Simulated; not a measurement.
**Checking a converged run of CrO₃**

The cell (8 atoms) is CrO₃ in the coordinates of a database entry, unrelaxed (space group Ama2). Forces or pressure are large there, so the entry is far from the computed equilibrium and may be faulty or of a sample under other conditions, or the chosen U doesn't suit it. Source: COD entry 1539922, which need not be the ambient phase.

Level of theory: DFT, PBEsol+U, PAW, plane waves, scalar-relativistic in a development build ahead of 0.2.0.

```yaml
crystal:
  lattice:
    - [5.743, 0.0, 0.0]
    - [0.0, 4.2785, 2.3945]
    - [0.0, -4.2785, 2.3945]
  atoms:
    - { symbol: O, position: [0.0, 0.556, 0.556] }
    - { symbol: O, position: [0.5, 0.556, 0.556] }
    - { symbol: Cr, position: [0.75, 0.597, 0.791], spin: 1.2 }
    - { symbol: Cr, position: [0.25, 0.791, 0.597], spin: -1.2 }
    - { symbol: O, position: [0.75, 0.778, 0.222] }
    - { symbol: O, position: [0.25, 0.222, 0.778] }
    - { symbol: O, position: [0.75, 0.222, 0.778] }
    - { symbol: O, position: [0.25, 0.778, 0.222] }
magnetization:
  spin_polarized: true
hamiltonian:
  xc: pbesol
  pseudopotentials: { kind: paw }
  hubbard: { sites: [{ species: Cr, l: d, u_eff: 3.7 }] }
basis:
  ecutwfc: 420
kpoints:
  mp_grid: { grid: [4, 5, 5] }
scf:
  occupations: { method: fermi_dirac, width: 0.05 }
  lower_state_search: "off"
output:
  forces: true
  stress: true
  write_density: true
  write_potential: true
  elf: true
  volumetric_format: npy
```

Launched as:
```sh
dft run input.yaml --threads 2 --pin off --max-ram 5120MiB --backend cpu --events-out ev --progress --plain --runs-dir out
```

Wall time and machine: 64 s on 2 threads of Arm Neoverse V1, with other jobs on the host, peak memory 0.62 GiB.

The end of the output:

```
SCF converged after 31 iterations
Magnetization: 0.0000 μB (32.0000 up, 32.0000 down)
Absolute magnetization: 6.7168 μB (∫|ρ↑−ρ↓|, with the PAW one-centre terms)
Spin contamination: 2.1576 ħ² per cell (⟨S²⟩ above its minimum at these occupations)
Per-site moments (μB) at R_I (Å): [(-5.0330e-6, 0.7364), (-5.0330e-6, 0.7364), (1.3123, 0.7364), (-1.3123, 0.7364), (-0.6424, 0.7483), (0.6424, 0.7483), (-0.6882, 0.7450), (0.6883, 0.7450)]
Free energy (F): -10046.772399 eV
Harris-Foulkes:  -10046.772399 eV  (|F-HF|=2.40e-9)
Internal energy: -10046.731033 eV  (E = F + TS)
E sigma→0 (E₀):  -10046.751716 eV
Entropy (-TS):   -0.041366 eV (-5.171 meV/atom)
Fermi energy:    3.158835 eV
--- Forces (eV/Å), atoms counted from 1 ---
  atom   1  O      0.00005533     0.00002376     1.44903543
  atom   2  O     -0.00005533     0.00002376     1.44903543
  atom   3  Cr    -0.00000000    -5.28833802     0.08268460
  atom   4  Cr    -0.00000000     5.28829875     0.08270305
  atom   5  O     -0.00000000     3.02520421    -2.34698905
  atom   6  O     -0.00000000    -3.02523555    -2.34701525
  atom   7  O      0.00000000     2.86162945     0.81527744
  atom   8  O      0.00000000    -2.86164040     0.81528435
--- Stress (GPa, compression-positive) ---
       -3.717663      -0.000000      -0.000000
       -0.000000     -23.672261      -0.000158
       -0.000000      -0.000156     -15.842782
  P = ⅓ Tr σ = -14.4109 GPa (-144.109 kbar)
```

The mesh is too coarse to rank close states of a metal with certainty: differences of some tens of meV/atom may change, at times in sign.

A static U favours moments and orbital order; the result depends on U and need not be the measured state.

Site moments are taken inside atomic spheres and don't add up to the total.

Eigenvalues of the Hubbard occupation matrices: Cr3 up 0.44 0.47 0.50 0.75 0.83, down 0.16 0.19 0.30 0.30 0.34; Cr4 up 0.16 0.19 0.30 0.30 0.34, down 0.44 0.47 0.50 0.75 0.83.

Task: Would you trust this as the ground state? If a lower solution is known, describe it.

Result: No, on this mesh. A state 40.5 meV/atom (0.324 eV per cell) lower exists in this cell: parallel moments on the metal, largely cancelled by opposed main-group moments, site moments O1 -0.22, O2 -0.22, Cr3 1.52, Cr4 1.52, O5 -0.74, O6 -0.74, O7 -0.75, O8 -0.75 μB, total 0.00 μB per cell, no gap on the k-mesh. It was reached from: parallel moments, default search for lower states [Cr3 3.00, Cr4 3.00 μB]; parallel moments, plain SCF [Cr3 3.00, Cr4 3.00 μB]. Its occupation eigenvalues are Cr3 up 0.48 0.50 0.55 0.74 0.85, down 0.15 0.17 0.25 0.27 0.30; Cr4 up 0.48 0.50 0.55 0.74 0.85, down 0.15 0.17 0.25 0.27 0.30. The wrong state matters: the pressure is -13.1 GPa there against -14.4 GPa here, and forces differ by up to 0.56 eV/Å (largest force 4.75 there, 5.29 eV/Å here). The order of the states may change once the cell relaxes. Orders that need a larger cell or non-collinear spins weren't tried.
